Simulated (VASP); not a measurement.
# Ta2C (P-3m1) in VASP: a series of runs

Runs on Ta2C. Level: PBE. Tasks: single point.

Everything below comes from runs of VASP 6.6.1. Logs are shortened: lines on timing, memory, paths and dates and some standing lists are left out, and cuts for length are marked.

### 1 The structure

It takes space group P-3m1 (No. 164, trigonal). Conventional cell: a = 3.106 Å, b = 3.106 Å, c = 4.946 Å, α = 90.00°, β = 90.00°, γ = 120.00°. Around Ta (site symmetry 3m) lie 3 C at 2.18 Å. C (site symmetry -3m) is surrounded by 6 Ta at 2.18 Å.

### 2 Single point, PBE

INCAR reads:

```
ADDGRID = F ; ALGO = Normal
EDIFF = 1E-6 ; ENCUT = 400
GGA = PE ; ISIF = 2
ISMEAR = 0 ; LASPH = T
LCHARG = F ; LREAL = F
LWAVE = F ; NELM = 100
PREC = Normal ; SIGMA = 0.15
```

KPOINTS reads:

```
k-points
0
Gamma
  6 6 3
```

POSCAR reads:

```
Ta2C
1.0
    3.1059000000      0.0000000000      0.0000000000
   -1.5529500000      2.6897883016      0.0000000000
    0.0000000000      0.0000000000      4.9464000000
Ta C
2 1
Direct
    0.6666666667      0.3333333333      0.7479900000
    0.3333333333      0.6666666667      0.2520100000
    0.0000000000      0.0000000000      0.0000000000
```

Potentials or basis: VASP PAW PBE potentials, release 64 (Ta_pv, C).

Started as:

```bash
$ cat potpaw_PBE.64/Ta_pv/POTCAR potpaw_PBE.64/C/POTCAR > POTCAR
$ mpirun -np 1 vasp_std > vasp.out
```

OUTCAR:

```text
EDIFF = 1E-6
   ENCUT = 400
   GGA = PE
   ISIF = 2
   ISMEAR = 0
   LASPH = T
   LREAL = F
   NELM = 100
   PREC = Normal

 Found     17 irreducible k-points:

 Following reciprocal coordinates:
            Coordinates               Weight
  0.000000  0.000000  0.000000      1.000000
  0.166667  0.000000  0.000000      6.000000
  0.333333  0.000000  0.000000      6.000000
  0.500000  0.000000  0.000000      3.000000
  0.166667  0.166667  0.000000      6.000000
  0.333333  0.166667  0.000000     12.000000
   k-points           NKPTS =     17   k-points in BZ     NKDIM =     17   number of bands    NBANDS=     17
   number of dos      NEDOS =    301   number of ions     NIONS =      3
   total plane-waves  NPLWV =   6144
   dimension x,y,z NGX =    16 NGY =   16 NGZ =   24
   dimension x,y,z NGXF=    32 NGYF=   32 NGZF=   48
   ions per type =               2   1
   NGX,Y,Z   is equivalent  to a cutoff of   8.56,  8.56,  8.07 a.u.
   NGXF,Y,Z  is equivalent  to a cutoff of  17.13, 17.13, 16.13 a.u.
 SYSTEM =  unknown system
   PREC   = normal    normal or accurate (medium, high low for compatibility)
   ISTART =      0    job   : 0-new  1-cont  2-samecut
   ICHARG =      2    charge: 1-file 2-atom 10-const
   ISPIN  =      1    spin polarized calculation?
   LNONCOLLINEAR =      F non collinear calculations
   LSORBIT =      F    spin-orbit coupling
   LASPH  =      T    aspherical Exc in radial PAW
   ENCUT  =  400.0 eV  29.40 Ry    5.42 a.u.   5.06  5.06  8.07*2*pi/ulx,y,z
   NELM   =    100;   NELMIN=  2; NELMDL= -5     # of ELM steps
   EDIFF  = 0.1E-05   stopping-criterion for ELM
   LREAL  =      F    real-space projection
   EDIFFG = 0.1E-04   stopping-criterion for IOM
   NSW    =      0    number of steps for IOM
   IBRION =     -1    ionic relax: 0-MD 1-quasi-New 2-CG
   NFREE  =      0    steps in history (QN), initial steepest desc. (CG)
   ISIF   =      2    stress and relaxation
   ISYM   =      2    0-nonsym 1-usesym 2-fastsym
   POTIM  = 0.5000    time-step for ionic-motion
   TEBEG  =    0.0;   TEEND  =   0.0 temperature during run
   PSTRESS=    0.0 pullay stress
   NELECT =      26.0000    total number of electrons
   NUPDOWN=      -1.0000    fix difference up-down
   EMIN   =  10.00;   EMAX   =-10.00  energy-range for DOS
   EFERMI =   0.00;   METHOD = LEGACY
   ISMEAR =     0;   SIGMA  =   0.15  broadening in eV -4-tet -1-fermi 0-gaus
   EFERMI_NEDOS =   21; number of points for ismear=-14 and -15
   IALGO  =     38    algorithm
   IMIX   =      4    mixing-type and parameters
     AMIX     =   0.40;   BMIX     =  1.00
     AMIX_MAG =   1.60;   BMIX_MAG =  1.00
  volume/ion in A,a.u.               =      13.77        92.95
  Fermi-wavevector in a.u.,A,eV,Ry     =   1.402817  2.650940 26.774843  1.967895
  Thomas-Fermi vector in A             =   2.525541
   LORBIT       =      0    0 simple, 1 ext, 2 COOP (PROOUT), +10 PAW based schemes
   GGA     = PE    functional components
   LHFCALC =     F    Hartree Fock is set to
   AEXX    =    0.0000 exact exchange contribution
   IVDW    =     0    specifies the selected vdW correction
   LEPSILON=     F    determine dielectric tensor
   LRPA    =     F    only Hartree local field effects (RPA)
 non-spin polarized calculation
 Gauss-broadening in eV      SIGMA  =   0.15
  energy-cutoff  :      400.00
  volume of cell :       41.32
 maximum number of plane-waves:       762
   NGX = 11   NGY = 11   NGZ = 17

 number of electron      26.0000009 magnetization

 Free energy of the ion-electron system (eV)
  ---------------------------------------------------
  ext. energy  EPLUGINS =         0.00000000
  ---------------------------------------------------
  free energy    TOTEN  =       -34.68086711 eV

  energy without entropy =      -34.67560812  energy(sigma->0) =      -34.67823762

 E-fermi :   6.5717     XC(G=0): -12.7664

 val. band max:        6.5488354931   @ k =   0.0000   0.0000   0.0000
 cond. band min:       6.7881201450   @ k =   0.1667   0.1667   0.3333
 fundamental gap:      0.2392846520
 Fermi energy:         6.5716518799

 k-point     1 :       0.0000    0.0000    0.0000
  band No.  band energies     occupation
      1     -28.2941      2.00000
      2     -27.6154      2.00000
      3     -27.6154      2.00000
      4     -27.5050      2.00000
      5     -27.5050      2.00000
      6     -27.4258      2.00000
[... 9 lines left out ...]
     16       7.6941      0.00000
     17       8.9600      0.00000

 k-point     2 :       0.1667    0.0000    0.0000
  band No.  band energies     occupation
      1     -28.2225      2.00000
      2     -27.7680      2.00000
      3     -27.6672      2.00000
      4     -27.6524      2.00000
      5     -27.5217      2.00000
      6     -27.4548      2.00000
[... 9 lines left out ...]
     16       7.8400      0.00000
     17       9.7112      0.00000

 k-point     3 :       0.3333    0.0000    0.0000
  band No.  band energies     occupation
      1     -28.0856      2.00000
      2     -28.0337      2.00000
      3     -27.9256      2.00000
      4     -27.7605      2.00000
      5     -27.5636      2.00000
      6     -27.5440      2.00000
[... 9 lines left out ...]
     16       9.8074      0.00000
     17      10.5363      0.00000

 k-point     4 :       0.5000    0.0000    0.0000
  band No.  band energies     occupation
      1     -28.2213      2.00000
      2     -28.0605      2.00000
      3     -27.9118      2.00000
      4     -27.8044      2.00000
      5     -27.6302      2.00000
      6     -27.5867      2.00000
[... 9 lines left out ...]
     16      11.1746      0.00000
     17      11.5942      0.00000

 k-point     5 :       0.1667    0.1667    0.0000
  band No.  band energies     occupation
      1     -28.1005      2.00000
      2     -27.9200      2.00000
      3     -27.9198      2.00000
      4     -27.7049      2.00000
      5     -27.6017      2.00000
      6     -27.5150      2.00000
[... 9 lines left out ...]
     16       9.6487      0.00000
     17      10.2146      0.00000

 k-point     6 :       0.3333    0.1667    0.0000
  band No.  band energies     occupation
      1     -28.1493      2.00000
      2     -28.0113      2.00000
      3     -27.9129      2.00000
      4     -27.8464      2.00000
      5     -27.6770      2.00000
      6     -27.6275      2.00000
[... 9 lines left out ...]
     16      10.4900      0.00000
     17      11.1406      0.00000

 [... further k-points ...]

------------------------ aborting loop because EDIFF is reached ----------------------------------------

  FORCE on cell =-STRESS in cart. coord.  units (eV):
  Direction    XX          YY          ZZ          XY          YZ          ZX
  --------------------------------------------------------------------------------------
  -------------------------------------------------------------------------------------
  Total        1.0755593      1.0755593      0.7466908      0.0000000      0.0000000      0.0000000
  in kB       41.7013541     41.7013541     28.9505327      0.0000000      0.0000000      0.0000000
  external PRESSURE =      37.4510803 kB  Pullay stress =       0.0000000 kB

 VOLUME and BASIS-vectors are now :
 -----------------------------------------------------------------------------
  energy-cutoff  :      400.00
  volume of cell :       41.32
      direct lattice vectors                 reciprocal lattice vectors
     3.105900000  0.000000000  0.000000000     0.321967868  0.185888235  0.000000000
    -1.552950000  2.689788302  0.000000000     0.000000000  0.371776470  0.000000000
     0.000000000  0.000000000  4.946400000     0.000000000  0.000000000  0.202167233

 POSITION                                       TOTAL-FORCE (eV/Angst)
 -----------------------------------------------------------------------------------
      1.55295      0.89660      3.69986         0.000000      0.000000     -0.457604
     -0.00000      1.79319      1.24654         0.000000     -0.000000      0.457604
      0.00000      0.00000      0.00000        -0.000000     -0.000000      0.000000
 -----------------------------------------------------------------------------------
    total drift:                               -0.000000      0.000000      0.000000

  FREE ENERGIE OF THE ION-ELECTRON SYSTEM (eV)
  ---------------------------------------------------
  free  energy   TOTEN  =       -34.6808671113 eV

  energy  without entropy=      -34.6756081193  energy(sigma->0) =      -34.67823762
```

It took 7.9 s on 1 thread of AMD EPYC 7R43 (Zen 3), shared host; peak memory 0.09 GiB.

The run converged, but some of its settings lie outside the range that counts as converged, so its numbers aren't taken as properties of the crystal.

Results:

| Property | Result |
| --- | --- |
| Free energy | -34.6809 eV |
| Largest force | 0.458 eV/Å |
| Band gap on the k mesh | none (metal or under the smearing width) |

Caveat: the k mesh is coarse (spacing up to 0.42 Å⁻¹), so the values aren't converged; the cutoff is under 1.25 times the usual one of these potentials, so pressure, stress and relaxed cells hold a basis-set (Pulay) error.

### 3 Single point, PBE

INCAR is that of step 2.

KPOINTS is that of step 2.

POSCAR reads:

```
Ta2C
1.0
    3.1059000000      0.0000000000      0.0000000000
   -1.5529500000      2.6897883016      0.0000000000
    0.0000000000      0.0000000000      4.9464000000
Ta C
2 1
Direct
    0.6659420000      0.3523270000      0.7516750000
    0.3368170000      0.6397360000      0.2413060000
    0.0096560000      0.0175360000      0.0013920000
```

Potentials or basis: VASP PAW PBE potentials, release 64 (Ta_pv, C).

Started as:

```bash
$ cat potpaw_PBE.64/Ta_pv/POTCAR potpaw_PBE.64/C/POTCAR > POTCAR
$ mpirun -np 1 vasp_std > vasp.out
```

Wall time 17 s (1 thread of AMD EPYC 7R43 (Zen 3), shared host); peak memory 0.1 GiB.

These settings aren't checked as converged: the numbers below hold their error.

What came out:

```
Free energy            : -34.4954 eV
Largest force          : 2.524 eV/Å
Band gap on the k mesh : none (metal or under the smearing width)
```

Caveat: the k mesh is coarse (spacing up to 0.42 Å⁻¹), so the values aren't converged; the cutoff is under 1.25 times the usual one of these potentials, so pressure, stress and relaxed cells hold a basis-set (Pulay) error.

### 4 Single point, PBE

INCAR reads:

```
ADDGRID = F ; ALGO = Normal
EDIFF = 1E-6 ; ENCUT = 400
GGA = PE ; ISIF = 2
ISMEAR = 0 ; LASPH = T
LCHARG = F ; LREAL = Auto
LWAVE = F ; NELM = 100
PREC = Accurate ; SIGMA = 0.15
```

KPOINTS is that of step 3.

POSCAR reads:

```
Ta2C
1.0
    3.1059000000      0.0000000000      0.0000000000
   -1.5529500000      2.6897883016      0.0000000000
    0.0000000000      0.0000000000      4.9464000000
Ta C
2 1
Direct
    0.6666666667      0.3333333333      0.7479900000
    0.3333333333      0.6666666667      0.2520100000
    0.0000000000      0.0000000000      0.0000000000
```

Started as:

```bash
$ cat potpaw_PBE.64/Ta_pv/POTCAR potpaw_PBE.64/C/POTCAR > POTCAR
$ mpirun -np 1 vasp_std > vasp.out
```

It took 17 s on 1 thread of AMD EPYC 7R43 (Zen 3), shared host; peak memory 0.1 GiB.

These settings aren't checked as converged: the numbers below hold their error.

Results:

```
Free energy            : -34.6805 eV
Largest force          : 0.456 eV/Å
Band gap on the k mesh : none (metal or under the smearing width)
```

Caveat: the k mesh is coarse (spacing up to 0.42 Å⁻¹), so the values aren't converged; the cutoff is under 1.25 times the usual one of these potentials, so pressure, stress and relaxed cells hold a basis-set (Pulay) error.
